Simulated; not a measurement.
# YTe: under pressure

One table from this session's results is given with a row withheld; the runs are named, their logs left out.

Method: DFT r2SCAN, scalar-relativistic, plane waves, PAW.

1 further run of the same task is left out (set aside as unsound or not needed).

## The system as given

The structure is cubic, space group Fm-3m (No. 225). The conventional cell has a = 6.165 Å, b = 6.165 Å, c = 6.165 Å, α = 90.00°, β = 90.00°, γ = 90.00°. Y (site symmetry m-3m) has 6 Te at 3.08 Å in its first shell of neighbours. Around Te (site symmetry m-3m) lie 6 Y at 3.08 Å.

Coordinates:

```cif
data_structure
_symmetry_space_group_name_H-M 'Fm-3m'
_symmetry_Int_Tables_number 225
_cell_length_a 6.1648
_cell_length_b 6.1648
_cell_length_c 6.1648
_cell_angle_alpha 90.000
_cell_angle_beta 90.000
_cell_angle_gamma 90.000
_cell_volume 234.29
loop_
_atom_site_label
_atom_site_type_symbol
_atom_site_symmetry_multiplicity
_atom_site_Wyckoff_symbol
_atom_site_fract_x
_atom_site_fract_y
_atom_site_fract_z
_atom_site_occupancy
Y1 Y 4 a 0.00000 0.00000 0.00000 1
Te1 Te 4 b 0.50000 0.00000 0.00000 1
```

This cell was relaxed beforehand with the same method: volume 29.29 Å³/atom, gap on the mesh none (metal).

The first run:

Input file input.yaml:

```yaml
crystal:
  lattice:
    - [0.0, 3.1116191177, 3.1116191177]
    - [3.1116191177, 0.0, 3.1116191177]
    - [3.1116191177, 3.1116191177, 0.0]
  atoms:
    - { symbol: "Y", position: [0.0, 0.0, 0.0] }
    - { symbol: Te, position: [0.5, 0.5, 0.5] }
basis:
  ecutwfc: 500
kpoints:
  mp_grid: { grid: [12, 12, 12] }
hamiltonian:
  xc: r2scan
scf:
  occupations: { method: gaussian, width: 0.1 }
output:
  forces: true
  stress: true
  eigenvalues: true
relax:
  adjacent_minimum: "off"
  f_tol: 0.008
  max_steps: 50
  cell: { stress_tol: 0.08, p_target: -3.0 }
```

Started as:

```bash
$ dft run input.yaml --threads 1 --pin off --max-ram 2560MiB --backend cpu --events-out ev --progress --plain --runs-dir out
```

Steps of the session up to this table: -3 GPa; Relaxing at 3 GPa; Relaxing at 8 GPa; 15 GPa; Target pressure 30 GPa; Relaxing at 60 GPa.

One table of the session follows, with a row left open; its other results are not shown here.

Lengths are those of the vectors of the cell that was run:

| P (GPa) | V (Å³/atom) | a (Å) | b (Å) | c (Å) | ΔH (eV/atom) |
| --- | --- | --- | --- | --- | --- |
| -3 | 30.83 | 4.434 | 4.434 | 4.434 | -0.562 |
| 0 | 29.29 | 4.359 | 4.359 | 4.359 | 0.000 |
| 3 | 28.10 | 4.300 | 4.300 | 4.300 | 0.537 |
| 8 | 26.55 | 4.219 | 4.219 | 4.219 | 1.388 |
| 15 | 24.93 | 4.131 | 4.131 | 4.131 | 2.511 |
| 30 | ? | ? | ? | ? | ? |
| 60 | 19.71 | 3.820 | 3.820 | 3.820 | 8.660 |

Q: Estimate the row for P (GPa) = 30 from the others.

Worked estimate for «V (Å³/atom)». A straight line through the neighbours (15, 24.93) and (60, 19.71) gives 24.93 + (19.71 − 24.93) × (30 − 15) / (60 − 15) = 23.19; a parabola fitted to 3 rows on both sides gives 22.19.

**Answer.** V (Å³/atom): 22.55; a (Å): 3.995; b (Å): 3.995; c (Å): 3.995; ΔH (eV/atom): 4.725. In «V (Å³/atom)» the line misses by +0.64 and the parabola by -0.36.

ΔH is E + PV over the energy at zero pressure; a, b and c are the vectors of the computed cell. 

Timing: 7 timed runs behind this (inputs of 2 atoms) took 10 to 55 s of wall time each (median 12 s), on one thread of AMD EPYC 9R45 (Zen 5) or Arm Neoverse V1. Among them: r2SCAN cell relaxation, 55 s. The hosts were shared, and the program was a development build.
